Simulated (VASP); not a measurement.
CoO2:

```
CELL_PARAMETERS angstrom
2.41184 -1.38753 0.00000
2.41184 1.38753 0.00000
-1.58859 0.00000 8.34783
ATOMIC_POSITIONS crystal
Co 0.00000 0.00000 0.00000
O 0.37006 0.37006 0.11212
O 0.62994 0.62994 0.88788
```

The cell comes from a database or a generator and needn't be the stable form of this composition.

```yaml
Program: VASP 6.6.1
Task: single point
Functional: PBE
Potentials_or_basis: VASP PAW PBE potentials, release 64 (Co, O)
Cutoff: 520 eV
k_mesh: 11 × 11 × 4
Occupations: fermi-dirac, width 0.05 eV
Spin: collinear spin, ferromagnetic start
Starting_moments: "[2.0, 0.0, 0.0] μB"
```

On this cell: pressure 3.3 GPa; largest force 0.328 eV/Å; net moment 1.00 μB per cell; site moments Co +0.76; O +0.10 μB; band gap on the k mesh none (metal or under the smearing width).

The same run follows on a disturbed copy (atoms moved at random, drawn with an rms of 0.05 Å):

```
CELL_PARAMETERS angstrom
2.41184 -1.38753 0.00000
2.41184 1.38753 0.00000
-1.58859 0.00000 8.34783
ATOMIC_POSITIONS crystal
Co 0.99432 0.98696 0.99555
O 0.35721 0.36333 0.10859
O 0.62217 0.64624 0.88686
```

Q: What does the disturbed cell give?

A: The energy (extrapolated to zero smearing) moves by +16.3 meV/atom; pressure 4.5 GPa; largest force 1.241 eV/Å; net moment 0.99 μB per cell; site moments Co +0.75; O +0.09, +0.12 μB; band gap on the k mesh none (metal or under the smearing width).

Forces in eV/Å, atoms in the order of the input:
```
Co   0.699  0.635  0.461
O    0.101 -0.159  0.361
O   -0.800 -0.476 -0.822
```

Stress tensor (GPa, compression positive):
```
 6.19 -0.40  2.35
-0.40  4.45  0.81
 2.35  0.81  2.97
```

Caveats: a cell with one magnetic atom can't hold antiferromagnetic order, which such compounds often take; semilocal functionals often make such compounds metallic where correlation or magnetic order opens a gap, which also shifts bond lengths.

Of two timed runs behind this (PBE single point; inputs of 3 atoms), the shorter took 2.5 min of wall time and the longer 4.5 min, on one MPI rank of Intel Xeon 6975P-C (Granite Rapids). Launch command: `mpirun -np 1 vasp_std > vasp.out`. The hosts were shared with other jobs.
